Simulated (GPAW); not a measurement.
Al2O3:

```
Al O
1.0
     2.39880    1.38495    4.46271
    -2.39880    1.38495    4.46271
     0.00000   -2.76990    4.46271
Al O
4 6
Direct
  0.69320 0.69320 0.69320
  0.30680 0.30680 0.30680
  0.50000 0.50000 0.50000
  0.00000 0.00000 0.00000
  0.10797 0.39604 0.72036
  0.27964 0.89203 0.60396
  0.60396 0.27964 0.89203
  0.39604 0.72036 0.10797
  0.72036 0.10797 0.39604
  0.89203 0.60396 0.27964
```

Measurements of this composition are mostly on another form, of space group No. 167.

Program: GPAW 26.7.0. Alike in all runs: task band structure; no spin polarisation; cell as given; k mesh 5 × 5 × 5; cutoff (eV) 800; smearing fermi-dirac 0.05 eV.

Question: Order these runs on this cell by their band gap on the k mesh, lowest first.
A. level BLYP; potentials or basis PAW data sets generated in the run's folder for this functional, pw; band points 60; eigensolver davidson
B. level r2SCAN; potentials or basis GPAW PAW data sets (gpaw-data 1.2.1), pw; band points 100
C. level LDA; potentials or basis the program's PAW data sets (release 1.2.1) made for this functional, pw; band points 60

Answer: C (5.99 eV), A (6.33 eV), B (6.98 eV).

A k mesh can miss the band edges.

Not every run made on this cell is shown here.

Wall-clock times with 10 atoms in the input: BLYP band structure, 4.2 min on one thread of Arm Neoverse V2; LDA band structure, 6.5 min on one thread of Arm Neoverse V1; r2SCAN band structure, 37 min on one thread of Intel Xeon at 2.7 GHz. This isn't a like-for-like benchmark. The hosts were shared with other jobs, which can slow a run.
